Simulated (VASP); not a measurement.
Crystal: KFeF3.

```
Fe K F
1.0
     4.11980    0.00000    0.00000
     0.00000    4.11980    0.00000
     0.00000    0.00000    4.11980
Fe K F
1 1 3
Direct
  0.00000 0.00000 0.00000
  0.50000 0.50000 0.50000
  0.00000 0.00000 0.50000
  0.00000 0.50000 0.00000
  0.50000 0.00000 0.00000
```

| Quantity | Value |
| --- | --- |
| Program | VASP 6.6.1 |
| Task | relaxation of cell and atoms |
| Functional | RPBE |
| Dispersion | D3 |
| Potentials or basis | VASP PAW PBE potentials, release 64 (Fe, K_sv, F) |
| Cutoff | 600 eV |
| k mesh | 5 × 5 × 5 |
| Occupations | fermi-dirac, width 0.05 eV |
| Spin | collinear spin, ferromagnetic start |
| Starting moments | [3.0, 0.0, 0.0, 0.0, 0.0] μB |

At the start: pressure 4.6 GPa; volume 13.98 Å³/atom.

Problem. Where does the relaxation end?

Solution. Over 3 steps the energy falls by 11.7 meV/atom and the volume is 14.85 Å³/atom (+6.2 %); space group Pm-3m (No. 221, to 0.05 Å); moment 4.00 μB per cell.

Step by step:
| step | energy change (eV) | largest force (eV/Å) | pressure (GPa) | volume (Å³) |
| --- | --- | --- | --- | --- |
| 1 | 0.0000 | 0.0000 | 4.59 | 69.92 |
| 2 | -0.0585 | 0.0000 | 0.18 | 74.05 |
| 3 | -0.0586 | 0.0000 | -0.01 | 74.26 |

Final structure:
```xyz
5
Lattice="4.2032 0.0000 0.0000 0.0000 4.2032 0.0000 0.0000 0.0000 4.2032" Properties=species:S:1:pos:R:3 pbc="T T T"
Fe    0.0000    0.0000    0.0000
K     2.1016    2.1016    2.1016
F     0.0000    0.0000    2.1016
F     0.0000    2.1016    0.0000
F     2.1016    0.0000    0.0000
```

Caveat: the PAW data sets were made with another functional, which shifts forces and pressure a little; a cell with one magnetic atom can't hold antiferromagnetic order, which such compounds often take; pairwise dispersion overbinds metals, which lowers pressure and volume.

Run time: the RPBE+D3 cell relaxation behind this (5 atoms in its input) took 2 min of wall time on one MPI rank of Intel Xeon Platinum 8488C (Sapphire Rapids). Command: `mpirun -np 1 vasp_std > vasp.out`. The host was shared with other jobs.
